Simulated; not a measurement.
**CdTe: moving Te off its site**

CdTe, F-43m, a = 6.617 Å. The program: PBE, PAW, 420 eV, Γ-centred 10×10×10 mesh on 2 atoms, Gaussian smearing 0.05 eV; no spin polarisation.

```
Cd Te
1.0
     0.00000    3.30869    3.30869
     3.30869    0.00000    3.30869
     3.30869    3.30869    0.00000
Cd Te
1 1
Direct
  0.00000 0.00000 0.00000
  0.75000 0.75000 0.75000
```

Atom 2 (Te) moves by x along the unit vector (0.707, 0.707, 0.000), with its periodic images; all else is held. y is the free energy of the cell over the start, F the force along the path summed over the moved atoms. Symmetry makes y even in x.

```tsv
x (Å)	y (meV)	F (eV/Å)
-0.1000	?	?
-0.0500	4.67	0.19
0.0000	0.00	0.00
0.0250	1.17	-0.09
0.0750	10.53	-0.28
0.0875	14.35	-0.33
```

Q: Fit y = c2 x² + c4 x⁴ to the energies of the other rows, give the force constant, and predict energy and force of the missing row.

A: Least squares on the rows shown. y = 1865.7 x² + 1121.9 x⁴. The force constant is 2 c2 = 3.73 eV/Å² (for all images moving together, not for a lone atom). With two atoms in a cubic cell this is the optical mode at Γ without the LO field: ω = 521.5 √(2 c2/μ) = 130 cm⁻¹ for μ = 59.76 u. The force −dy/dx at the missing row is 0.38 eV/Å (computed 0.38). At x = -0.1000 the fit asked for gives 18.77 meV. The run gave 18.78 meV, so the fit is 0.01 meV too low, a small miss on the scale of the series.

The Te sublattice sits in a nearly harmonic well: the quadratic term carries almost all of the energy, and the quartic term adds only slight hardening. The restoring force comes from the polar covalent Cd-Te bonds. Along this path one bond is compressed while its counterpart is stretched, and the others are displaced mainly sideways, so the odd terms cancel. The small deviation from a parabola therefore doesn't show that CdTe is weakly anharmonic in general. Tetrahedral symmetry allows a cubic term for displacements along a bond, and this direction hides it. The harmonic force constant, by contrast, is the same in every direction.

The resulting 130 cm⁻¹ lies somewhat below the measured transverse optical frequency, probably because PBE overestimates the lattice constant and so softens the bonds. The close prediction of the missing row supports the fit over this range, but the quartic coefficient rests on very small energy differences and is much less certain than the curvature. The positive curvature shows stability against this zone-centre displacement only, not against modes at other wavevectors.

Timing: 6 of the runs behind this (PBE single point; inputs of 2 atoms) took 10 to 46 s of wall time each (median 46 s), on one thread of Intel Xeon Platinum 8175M (Skylake/Cascade Lake). Launch command: `dft run input.yaml --threads 1 --pin off --max-ram 2560MiB --backend cpu --events-out ev --progress --plain --runs-dir out`. The hosts were shared, and the program was a development build.
